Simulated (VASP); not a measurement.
# AlH3 (Fd-3m) in VASP: further runs

Aim: see how the results for AlH3 move with the level of theory and the settings. Levels: PBE, r2SCAN. Tasks: electric field gradients.

All numbers are computed with VASP 6.6.1; they aren't measurements. Logs are shortened: lines on timing, memory, paths and dates and some standing lists are left out, and cuts for length are marked.

### 1 Starting point

It takes space group Fd-3m (No. 227, cubic). Conventional cell: a = 8.979 Å, b = 8.979 Å, c = 8.979 Å, α = 90.00°, β = 90.00°, γ = 90.00°. Around Al (site symmetry -3m) lie 6 H at 1.71 Å. H (site symmetry 2mm) is surrounded by 2 Al at 1.71 Å.

The cell comes from a database or a generator and needn't be the stable form of this composition.

### 2 Electric field gradients, PBE

File INCAR:

```
PREC = Accurate
ENCUT = 520
EDIFF = 1E-8
ISMEAR = -1
SIGMA = 0.02
LREAL = Auto
LASPH = True
NELM = 60
ALGO = Normal
ISIF = 2
LWAVE = False
LCHARG = False
GGA = PE
LEFG = True
NBANDS = 26
```

File KPOINTS:

```
regular mesh
0
Gamma
  6 6 6
```

File POSCAR:

```
AlH3
1.0
    0.0000000000      4.4893505500      4.4893505500
    4.4893505500      0.0000000000      4.4893505500
    4.4893505500      4.4893505500      0.0000000000
Al H
4 12
Direct
    0.1250000000      0.6250000000      0.6250000000
    0.6250000000      0.1250000000      0.6250000000
    0.6250000000      0.6250000000      0.1250000000
    0.6250000000      0.6250000000      0.6250000000
    0.3050904100      0.3050904100      0.6949095900
    0.6949095900      0.6949095900      0.3050904100
    0.3050904100      0.6949095900      0.3050904100
    0.6949095900      0.3050904100      0.6949095900
    0.6949095900      0.3050904100      0.3050904100
    0.3050904100      0.6949095900      0.6949095900
    0.9449095900      0.9449095900      0.5550904100
    0.5550904100      0.5550904100      0.9449095900
    0.9449095900      0.5550904100      0.9449095900
    0.5550904100      0.9449095900      0.5550904100
    0.5550904100      0.9449095900      0.9449095900
    0.9449095900      0.5550904100      0.5550904100
```

Potentials or basis: VASP PAW PBE potentials, release 64 (Al, H).

The run is started by

```console
cat potpaw_PBE.64/Al/POTCAR potpaw_PBE.64/H/POTCAR > POTCAR
mpirun -np 1 vasp_std > vasp.out
```

OUTCAR:

```text
PREC = Accurate
   ENCUT = 520
   EDIFF = 1E-8
   ISMEAR = -1
   LREAL = Auto
   LASPH = True
   NELM = 60
   ISIF = 2
   GGA = PE

 ion  position               nearest neighbor table
   1  0.125  0.625  0.625-   5 1.71   7 1.71  10 1.71  11 1.71  13 1.71  16 1.71   4 3.17   3 3.17
                             2 3.17   2 3.17   3 3.17   4 3.17
   2  0.625  0.125  0.625-   5 1.71   8 1.71   9 1.71  11 1.71  14 1.71  15 1.71   4 3.17   3 3.17
                             1 3.17   3 3.17   4 3.17   1 3.17
   3  0.625  0.625  0.125-   6 1.71   7 1.71   9 1.71  12 1.71  13 1.71  15 1.71   4 3.17   1 3.17
                             2 3.17   4 3.17   2 3.17   1 3.17
   4  0.625  0.625  0.625-   6 1.71   8 1.71  10 1.71  12 1.71  14 1.71  16 1.71   1 3.17   2 3.17
                             3 3.17   3 3.17   2 3.17   1 3.17
   5  0.305  0.305  0.695-   1 1.71   2 1.71
   6  0.695  0.695  0.305-   3 1.71   4 1.71
   7  0.305  0.695  0.305-   1 1.71   3 1.71
   8  0.695  0.305  0.695-   2 1.71   4 1.71
   9  0.695  0.305  0.305-   2 1.71   3 1.71
  10  0.305  0.695  0.695-   1 1.71   4 1.71
  11  0.945  0.945  0.555-   1 1.71   2 1.71
  12  0.555  0.555  0.945-   3 1.71   4 1.71
  13  0.945  0.555  0.945-   1 1.71   3 1.71
  14  0.555  0.945  0.555-   2 1.71   4 1.71
  15  0.555  0.945  0.945-   2 1.71   3 1.71
  16  0.945  0.555  0.555-   1 1.71   4 1.71

  LATTYP: Found a face centered cubic cell.
 ALAT       =     8.9787011000

  Lattice vectors:

 A1 = (   0.0000000000,   4.4893505500,   4.4893505500)
 A2 = (   4.4893505500,   0.0000000000,   4.4893505500)
 A3 = (   4.4893505500,   4.4893505500,   0.0000000000)

Analysis of symmetry for initial positions (statically):
=====================================================================
 Subroutine PRICEL returns:
 Original cell was already a primitive cell.

 Routine SETGRP: Setting up the symmetry group for a
 face centered cubic supercell.

 Subroutine GETGRP returns: Found 48 space group operations
 (whereof 24 operations were pure point group operations)
 out of a pool of 48 trial point group operations.

The static configuration has the point symmetry T_d .
 The point group associated with its full space group is O_h .

Analysis of symmetry for dynamics (positions and initial velocities):
=====================================================================
 Subroutine PRICEL returns:
 Original cell was already a primitive cell.

 Routine SETGRP: Setting up the symmetry group for a
 face centered cubic supercell.

 Subroutine GETGRP returns: Found 48 space group operations
 (whereof 24 operations were pure point group operations)
 out of a pool of 48 trial point group operations.

The dynamic configuration has the point symmetry T_d .
 The point group associated with its full space group is O_h .

 Subroutine INISYM returns: Found 48 space group operations
 (whereof 24 operations are pure point group operations),
 and found     1 'primitive' translations

----------------------------------------------------------------------------------------

                                     Primitive cell

  volume of cell :     180.9592

  direct lattice vectors                    reciprocal lattice vectors
     0.000000000  4.489350550  4.489350550    -0.111374684  0.111374684  0.111374684
     4.489350550  0.000000000  4.489350550     0.111374684 -0.111374684  0.111374684
     4.489350550  4.489350550  0.000000000     0.111374684  0.111374684 -0.111374684

  length of vectors
     6.348900434  6.348900434  6.348900434     0.192906612  0.192906612  0.192906612

  position of ions in fractional coordinates (direct lattice)
     0.125000000  0.625000000  0.625000000
     0.625000000  0.125000000  0.625000000
     0.625000000  0.625000000  0.125000000
     0.625000000  0.625000000  0.625000000
     0.305090410  0.305090410  0.694909590
     0.694909590  0.694909590  0.305090410
[... 8 lines left out ...]
     0.555090410  0.944909590  0.944909590
     0.944909590  0.555090410  0.555090410

  ion indices of the primitive-cell ions
[... 87 lines left out ...]
   ISYM   =      2    0-nonsym 1-usesym 2-fastsym
   POTIM  = 0.5000    time-step for ionic-motion
   TEBEG  =    0.0;   TEEND  =   0.0 temperature during run
   PSTRESS=    0.0 pullay stress
   NELECT =      24.0000    total number of electrons
   NUPDOWN=      -1.0000    fix difference up-down
   EMIN   =  10.00;   EMAX   =-10.00  energy-range for DOS
   EFERMI =   0.00;   METHOD = LEGACY
   ISMEAR =    -1;   SIGMA  =   0.02  broadening in eV -4-tet -1-fermi 0-gaus
   EFERMI_NEDOS =   21; number of points for ismear=-14 and -15
   IALGO  =     38    algorithm
   IMIX   =      4    mixing-type and parameters
     AMIX     =   0.40;   BMIX     =  1.00
     AMIX_MAG =   1.60;   BMIX_MAG =  1.00
  volume/ion in A,a.u.               =      11.31        76.32
  Fermi-wavevector in a.u.,A,eV,Ry     =   0.834869  1.577674  9.483348  0.697006
  Thomas-Fermi vector in A             =   1.948333
   LORBIT       =      0    0 simple, 1 ext, 2 COOP (PROOUT), +10 PAW based schemes
   GGA     = PE    functional components
   LHFCALC =     F    Hartree Fock is set to
   AEXX    =    0.0000 exact exchange contribution
   IVDW    =     0    specifies the selected vdW correction
   LEPSILON=     F    determine dielectric tensor
   LRPA    =     F    only Hartree local field effects (RPA)
 non-spin polarized calculation
  energy-cutoff  :      520.00
  volume of cell :      180.96
 maximum number of plane-waves:      4909
   NGX = 23   NGY = 23   NGZ = 23

 number of electron      24.0000003 magnetization

 Free energy of the ion-electron system (eV)
  ---------------------------------------------------
  ext. energy  EPLUGINS =         0.00000000
  ---------------------------------------------------
  free energy    TOTEN  =       -55.77691845 eV

  energy without entropy =      -55.77691845  energy(sigma->0) =      -55.77691845

 E-fermi :   0.1132     XC(G=0):  -7.1408

 val. band max:       -0.3000161540   @ k =   0.0000   0.0000   0.0000
 cond. band min:       2.9329001588   @ k =   0.5000   0.5000   0.0000
 fundamental gap:      3.2329163127
 Fermi energy:         0.1132460169

 k-point     1 :       0.0000    0.0000    0.0000
  band No.  band energies     occupation
      1      -9.2773      2.00000
      2      -5.0791      2.00000
      3      -5.0791      2.00000
      4      -5.0791      2.00000
      5      -5.0058      2.00000
      6      -4.1795      2.00000
[... 421 lines left out ...]
     23       8.3315      0.00000
     24       8.3315      0.00000
 [bands above 24 left out]

------------------------ aborting loop because EDIFF is reached ----------------------------------------

  FORCE on cell =-STRESS in cart. coord.  units (eV):
  Direction    XX          YY          ZZ          XY          YZ          ZX
  --------------------------------------------------------------------------------------
  -------------------------------------------------------------------------------------
  Total        1.7315643      1.7315643      1.7315643      0.0000000     -0.0000000     -0.0000000
  in kB       15.3309354     15.3309354     15.3309354      0.0000000     -0.0000000     -0.0000000
  external PRESSURE =      15.3309354 kB  Pullay stress =       0.0000000 kB

 VOLUME and BASIS-vectors are now :
 -----------------------------------------------------------------------------
  energy-cutoff  :      520.00
  volume of cell :      180.96
      direct lattice vectors                 reciprocal lattice vectors
     0.000000000  4.489350550  4.489350550    -0.111374684  0.111374684  0.111374684
     4.489350550  0.000000000  4.489350550     0.111374684 -0.111374684  0.111374684
     4.489350550  4.489350550  0.000000000     0.111374684  0.111374684 -0.111374684

 POSITION                                       TOTAL-FORCE (eV/Angst)
 -----------------------------------------------------------------------------------
      5.61169      3.36701      3.36701         0.000000      0.000000      0.000000
      3.36701      5.61169      3.36701         0.000000      0.000000      0.000000
      3.36701      3.36701      5.61169         0.000000      0.000000      0.000000
      5.61169      5.61169      5.61169         0.000000      0.000000      0.000000
      4.48935      4.48935      2.73932         0.000000      0.000000     -0.081300
      4.48935      4.48935      6.23939         0.000000      0.000000      0.081300
[... 8 lines left out ...]
      8.48406      6.73403      6.73403         0.081300      0.000000      0.000000
      4.98399      6.73403      6.73403        -0.081300      0.000000      0.000000
 -----------------------------------------------------------------------------------
    total drift:                                0.000000      0.000000      0.000000

  FREE ENERGIE OF THE ION-ELECTRON SYSTEM (eV)
  ---------------------------------------------------
  free  energy   TOTEN  =       -55.7769184491 eV

  energy  without entropy=      -55.7769184491  energy(sigma->0) =      -55.77691845

 Electric field gradients (V/A^2)
---------------------------------------------------------------------
 ion       V_xx      V_yy      V_zz      V_xy      V_xz      V_yz
---------------------------------------------------------------------
   1       0.000    -0.000    -0.000    -0.706    -0.706     0.706
   2      -0.000     0.000    -0.000    -0.706     0.706    -0.706
   3      -0.000    -0.000     0.000     0.706    -0.706    -0.706
   4       0.000    -0.000     0.000     0.706     0.706     0.706
   5       2.517     2.517    -5.034   -10.080    -0.001    -0.001
   6       2.517     2.517    -5.034    10.079    -0.001    -0.001
[... 8 lines left out ...]
  15      -5.034     2.517     2.517    -0.001    -0.001   -10.080
  16      -5.034     2.517     2.517    -0.001    -0.001    10.079
---------------------------------------------------------------------

 Electric field gradients after diagonalization (V/A^2)
 (convention: |V_zz| > |V_xx| > |V_yy|)
----------------------------------------------------------------------
 ion       V_xx      V_yy      V_zz     asymmetry (V_yy - V_xx)/ V_zz
----------------------------------------------------------------------
   1      -0.706    -0.706     1.412       0.000
   2      -0.706    -0.706     1.412       0.000
   3      -0.706    -0.706     1.412       0.000
   4      -0.706    -0.706     1.412       0.000
   5      -7.563    -5.034    12.597       0.201
   6      -7.562    -5.034    12.596       0.201
[... 8 lines left out ...]
  15      -7.563    -5.034    12.597       0.201
  16      -7.562    -5.034    12.596       0.201
----------------------------------------------------------------------

           NMR quadrupolar parameters

 Cq : quadrupolar parameter    Cq=e*Q*V_zz/h
 eta: asymmetry parameters     (V_yy - V_xx)/ V_zz
 Q  : nuclear electric quadrupole moment in mb (millibarn)
----------------------------------------------------------------------
 ion       Cq(MHz)       eta       Q (mb)
----------------------------------------------------------------------
   1       0.003       0.000       1.000
   2       0.003       0.000       1.000
   3       0.003       0.000       1.000
   4       0.003       0.000       1.000
   5       0.030       0.201       1.000
   6       0.030       0.201       1.000
[... 8 lines left out ...]
  15       0.030       0.201       1.000
  16       0.030       0.201       1.000
----------------------------------------------------------------------
```

Run time: 2.1 min. Hardware: 1 thread of Intel Xeon 6975P-C (Granite Rapids), shared host; peak memory 0.32 GiB.

What came out:

```
Free energy            : -55.7769 eV
Pressure               : 1.5 GPa
Largest force          : 0.081 eV/Å
Band gap on the k mesh : 3.23 eV, indirect (least direct gap 3.54 eV)
```

Forces on the atoms (eV/Å):
```
Al   0.000  0.000  0.000
Al   0.000  0.000  0.000
Al   0.000  0.000  0.000
Al   0.000  0.000  0.000
H    0.000  0.000 -0.081
H    0.000  0.000  0.081
H    0.000 -0.081  0.000
H    0.000  0.081  0.000
H   -0.081  0.000  0.000
H    0.081  0.000  0.000
H    0.000  0.000  0.081
H    0.000  0.000 -0.081
H    0.000  0.081  0.000
H    0.000 -0.081  0.000
H    0.081  0.000  0.000
H   -0.081  0.000  0.000
```

Electric field gradients, principal values (V/Å²):
```
atom     Vxx     Vyy     Vzz
1 Al  -0.706  -0.706   1.412
2 Al  -0.706  -0.706   1.412
3 Al  -0.706  -0.706   1.412
4 Al  -0.706  -0.706   1.412
 5 H  -5.034  -7.563  12.597
 6 H  -5.034  -7.562  12.596
 7 H  -5.034  -7.563  12.597
 8 H  -5.034  -7.562  12.596
 9 H  -5.034  -7.563  12.597
10 H  -5.034  -7.562  12.596
11 H  -5.034  -7.563  12.597
12 H  -5.034  -7.562  12.596
13 H  -5.034  -7.563  12.597
14 H  -5.034  -7.562  12.596
15 H  -5.034  -7.563  12.597
16 H  -5.034  -7.562  12.596
```

(Part 1 of 3 ends here.)
